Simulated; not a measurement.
# Optical constants of Ti$_{3}$AlC

All numbers below come from DFT PBE, scalar-relativistic, plane waves, PAW. Plane waves to 420 eV; Γ-centred k mesh 8×8×8; Fermi-Dirac smearing of 0.15 eV. No spin polarisation.

The cell, relaxed at this level:
```
CELL_PARAMETERS angstrom
4.18263 0.00000 0.00000
0.00000 4.18263 0.00000
0.00000 0.00000 4.18263
ATOMIC_POSITIONS crystal
Ti 0.50000 0.50000 0.00000
Ti 0.50000 0.00000 0.50000
Ti 0.00000 0.50000 0.50000
Al 0.00000 0.00000 0.00000
C 0.50000 0.50000 0.50000
```

In a metal these results depend on the k mesh and the smearing.

Independent-particle response (no local fields, no excitons) on a 14×14×14 mesh, broadened by 0.1 eV; the Drude term is undamped and its weight carries the smearing above, which sets much of it in a semimetal. The run couldn't bound its error over part or most of this range, so small peaks and near ties are unsure. Light polarised along x. ε₁ lacks the small share of bands above those solved.

Q: Tabulate ε₁ and ε₂ against photon energy.

A:
```tsv
E (eV)	ε₁	ε₂
0.2	-185.71	32.54
0.6	1.93	21.93
1.0	10.46	18.40
1.4	14.29	15.90
1.8	19.47	22.21
2.2	4.01	32.43
2.6	-3.19	18.51
3.0	-2.48	14.49
3.4	-5.51	14.35
3.8	-0.99	6.99
4.2	3.09	7.34
4.6	3.43	11.94
5.0	-0.08	10.98
5.4	0.00	17.28
5.8	-6.01	8.59
6.2	-4.99	6.83
6.6	-4.19	6.27
7.0	-4.93	4.46
7.4	-3.06	3.17
7.8	-2.50	3.76
8.2	-1.87	2.83
8.6	-1.90	3.08
9.0	-1.67	4.67
9.4	-2.94	3.29
9.8	-2.72	2.27
10.2	-2.22	1.85
```

Q: Where is the highest local maximum of ε₂ between 0.3 and 10 eV?

A: At 2.1 eV, where ε₂ = 33.0.

Cost: 1 run of about 2.4 core-minutes, on AMD EPYC 7R43 (Zen 3) (shared hosts).